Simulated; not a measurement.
## SiO$_{2}$: enthalpy under pressure, worked through

Theory: DFT r2SCAN, scalar-relativistic, plane waves, PAW. Run with 500 eV cutoff, 6×6×6 k-mesh, Gaussian smearing of 0.02 eV, no spin polarisation.

Reference structure (relaxed):

```yaml
crystal:
  lattice:
    - [-2.47439, 2.47439, 3.65893]
    - [2.47439, -2.47439, 3.65893]
    - [2.47439, 2.47439, -3.65893]
  atoms:
    - { symbol: Si, position: [0.00000, 0.00000, 0.00000] }
    - { symbol: Si, position: [0.75000, 0.25000, 0.50000] }
    - { symbol: O, position: [0.37500, 0.22246, 0.34746] }
    - { symbol: O, position: [0.97246, 0.62500, 0.84746] }
    - { symbol: O, position: [0.77754, 0.12500, 0.15254] }
    - { symbol: O, position: [0.87500, 0.02754, 0.65254] }
```

Cell and atoms were relaxed at each target pressure within the start's symmetry (I-42d), at zero temperature; other phases can be more stable under pressure. H = E + PV with P the target; E is the free energy at the smearing used, whose derivative the pressure is, per atom and counted from zero pressure. The mesh named is that at zero pressure; some other pressures ran on another.

| P (GPa) | V (Å³/atom) | E − E0 (meV) | H − H0 (meV) |
| --- | --- | --- | --- |
| 0 | 14.935 | 0.0 | 0.0 |
| 3 | 13.324 | 14.0 | 263.5 |
| 8 | 11.690 | 68.5 | 652.2 |
| 15 | 10.244 | 169.6 | 1128.7 |
| 30 | 8.943 | 342.3 | 2016.8 |
| 60 | 7.893 | 624.7 | 3580.5 |

Q: Thermodynamics gives dH/dP = V along a relaxed path. Integrate V over P by the trapezoid rule and compare with the computed enthalpies.

A: With 1 eV/Å³ = 160.22 GPa, each step adds the mean volume times ΔP / 160.22:
```
P (GPa)  ∫V dP (meV) H − H0 (meV) difference (meV)
      3        264.6         263.5               1.1
      8        654.9         652.2               2.7
     15       1134.0        1128.7               5.3
     30       2032.2        2016.8              15.4
     60       3608.4        3580.5              27.9
```

V(P) curves upward, so the trapezoid rule runs high; integrating a smooth curve through the same points (P as a polynomial of degree 4 in ln V) puts that excess at about 30.4 meV at 60 GPa, against the 27.9 meV found. What is left comes from the shape of V(P) between points this far apart, and from the mesh, the smearing and the stress tolerance.

Q: At 60 GPa, how much of the enthalpy change is stored energy and how much is the PV term?

A: E rises by 625 meV/atom and PV is 60 × 7.893 / 160.22 = 2956 meV/atom, so PV makes 83 % of ΔH. So between rival structures at high pressure a small difference in volume can outweigh the difference in energy: 1 % of this volume is worth 29.6 meV/atom at this pressure.

Q: What bulk modulus do the lowest pressures give?

A: From the pressures that the runs reached, -3.05 GPa (17.236 Å³) and 3.04 GPa (13.324 Å³), B = −ΔP/Δln V = 6.09 / 0.2574 = 24 GPa, a mean over that range. Where layers or molecules are held by dispersion forces, this functional describes the zero-pressure volume and B poorly.

Q: The gap is 5.997 eV at -3.05 GPa and 6.998 eV at 3.04 GPa. What pressure coefficient and volume deformation potential follow?

A: dE_g/dP = 164.4 meV/GPa, and a_V = dE_g/d ln V = −B dE_g/dP = -3.89 eV. A gap that opens under pressure, with a_V of several eV below zero, is what an s-like antibonding conduction edge gives, since compression pushes it up. The band edges lie at other k points in the two runs, so this is a mean over different edges. Gaps are generalised Kohn–Sham gaps over the whole zone.

This form isn't the usual stable structure of the compound.

Run times: 14 of the runs behind this (inputs of 6 atoms) took 15 s to 2.9 min of wall time each (median 40 s), on 1 to 2 threads of various Intel Xeon processors. For example: r2SCAN cell relaxation, 48 s on 2 threads. Launch command of the longest: `dft run input.yaml --threads 1 --pin off --max-ram 2560MiB --backend cpu --events-out ev --progress --plain --runs-dir out`. The hosts were shared, so the times are rough. The program was a development build.
